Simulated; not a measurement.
# Magnetocrystalline anisotropy of Li2CrO3

These are results of an electronic-structure code, DFT PBE, scalar-relativistic, plane waves, PAW, not measurements.

```xyz
6
Lattice="1.9699 -4.7278 0.0000 1.9699 4.7278 0.0000 0.0000 0.0000 2.9638" Properties=species:S:1:pos:R:3 pbc="T T T"
Li    1.9699   -1.4562    1.4819
Li    1.9699    1.4562    1.4819
Cr    0.0000    0.0000    0.0000
O     1.9699    3.4496    1.4819
O     1.9699   -3.4496    1.4819
O     1.9699    0.0000    0.0000
```

```json
{
  "plane-wave cutoff": "420 eV",
  "Γ-centred k-mesh": "10×10×12",
  "occupation rule": "Fermi–Dirac smearing, 0.05 eV",
  "list of starting moments (μB, in atom order)": "0 0 3 0 0 0",
  "check for lower electronic states after the SCF": "on"
}
```

The collinear run ends with site moments (μB) Cr +1.72. Spin–orbit coupling is added by second variation and the force theorem on a 14×14×18 mesh; directions are Cartesian, energies count from the first, and the spread is the standard deviation over meshes with a half or a third of the points along each axis, so the figures are rough.

```
         direction energy (meV/cell) spread (meV/cell) orbital moment Cr3 (μB)
(1.00, 0.00, 0.00)              0.000               0.00                   -0.043
(0.00, 0.00, 1.00)             -0.040               0.05                   -0.052
(0.00, 1.00, 0.00)             -0.050               0.04                   -0.046
(0.36, 0.80, 0.48)             -0.041               0.04                   -0.047
```

Cost: 1 run of about 4.3 core-minutes, on Arm Neoverse V1 (shared hosts).